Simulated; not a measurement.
**Vibrational response of InGa$_{2}$N$_{3}$**

Level of theory: DFT PBEsol, scalar-relativistic, plane waves, PAW. Plane waves to 420 eV; Γ-centred k mesh 6×6×6; fixed occupations. No spin polarisation. Phonons by linear response, acoustic sum rule imposed.

Relaxed structure:
```xyz
12
Lattice="4.9530 -2.8569 0.0000 4.9530 2.8569 0.0000 0.0000 0.0000 5.3356" Properties=species:S:1:pos:R:3 pbc="T T T"
In    4.9530    0.9986    5.2809
In    4.9530   -0.9986    2.6131
Ga    1.6884    0.9339    5.2963
Ga    8.2176    0.9339    5.2963
Ga    8.2176   -0.9339    2.6285
Ga    1.6884   -0.9339    2.6285
N     1.7837    0.8775    1.9152
N     8.1223    0.8775    1.9152
N     8.1223   -0.8775    4.5830
N     1.7837   -0.8775    4.5830
N     4.9530    1.0977    2.1079
N     4.9530   -1.0977    4.7757
```

The run warned that the force constants aren't converged on this k mesh, so the frequencies and all that is formed from them are rough.

(1) Is this structure stable against zone-centre distortions?

(2) List the optical modes at Γ (i marks imaginary ones).

Answers

(1) Yes, at Γ: no optical mode is imaginary. Strains and other wave vectors aren't tested by this run.

(2)
```tsv
frequency (cm⁻¹)	degeneracy	IR intensity of the level ((D/Å)²/amu)
110	1	0.00
113	1	0.00
151	1	0.01
157	1	0.52
174	1	0.32
185	1	0.00
194	1	0.15
201	1	0.00
208	1	0.01
211	1	0.12
247	1	0.04
257	1	0.00
262	1	0.00
265	1	0.03
300	1	0.00
471	1	68.37
504	1	49.38
508	1	76.70
511	1	11.55
511	1	0.00
524	1	27.52
545	1	0.43
557	1	0.36
572	1	13.19
587	1	5.04
597	1	0.00
600	1	6.63
607	1	0.00
637	1	0.14
643	1	0.06
644	1	0.00
644	1	3.61
652	1	0.07
```

Cost: 1 run of about 25 core-minutes, on AMD EPYC 9R45 (Zen 5) (shared hosts).